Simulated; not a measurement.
SbAs: pressure against volume

SbAs, R3m, a = 4.058 Å, c = 10.523 Å. The structure is a Materials Project entry; whether it is the stable form wasn't checked. The program: PBEsol, PAW, 420 eV, Γ-centred 12×12×12 mesh on 2 atoms, Gaussian smearing 0.10 eV; no spin polarisation. Shape and atoms are relaxed at each volume; pressure is positive in compression.

| V (Å³/atom) | P (GPa) |
| --- | --- |
| 23.508 | 3.70 |
| 24.258 | 1.65 |
| 25.009 | 0.00 |
| 25.759 | ? |
| 26.509 | -2.39 |

Q: Take V0 = 25.009 Å³/atom, fit the third-order Birch–Murnaghan form to the other rows, and predict the missing pressure.

A: With the Eulerian strain f = ½[(V0/V)^(2/3) − 1] and y = P/[3f(1 + 2f)^(5/2)], the form is the line y = B0 + 1.5 B0 (B0′ − 4) f. Rows (f, y): 0.02106, 52.8; 0.01027, 50.9; -0.01904, 46.1. Means f = 0.004097, y = 49.933; Σ(Δf)² = 0.0008612, ΣΔfΔy = 0.1433; the slope is their ratio. y = 49.25 + 166.4 f GPa, so B0 = 49.2 GPa and B0′ = 4 + 2 × (166.4)/(3 × 49.25) = 6.25. At V = 25.759, f = -0.00975, y = 47.63 and P = -1.33 GPa. The run gave -1.36 GPa, so the fit is 0.03 GPa too high, a small miss on the scale of the series.

Wall times with 2 atoms in the input, where recorded: PBEsol fixed-volume relaxation (4 runs), 2.4 to 2.9 min each; PBEsol cell relaxation, 4.7 min. They ran on one thread of Intel Xeon at 2.5 GHz (Skylake/Cascade Lake). The times give a sense of scale, and aren't a controlled comparison. The hosts were shared, and the program was a development build.
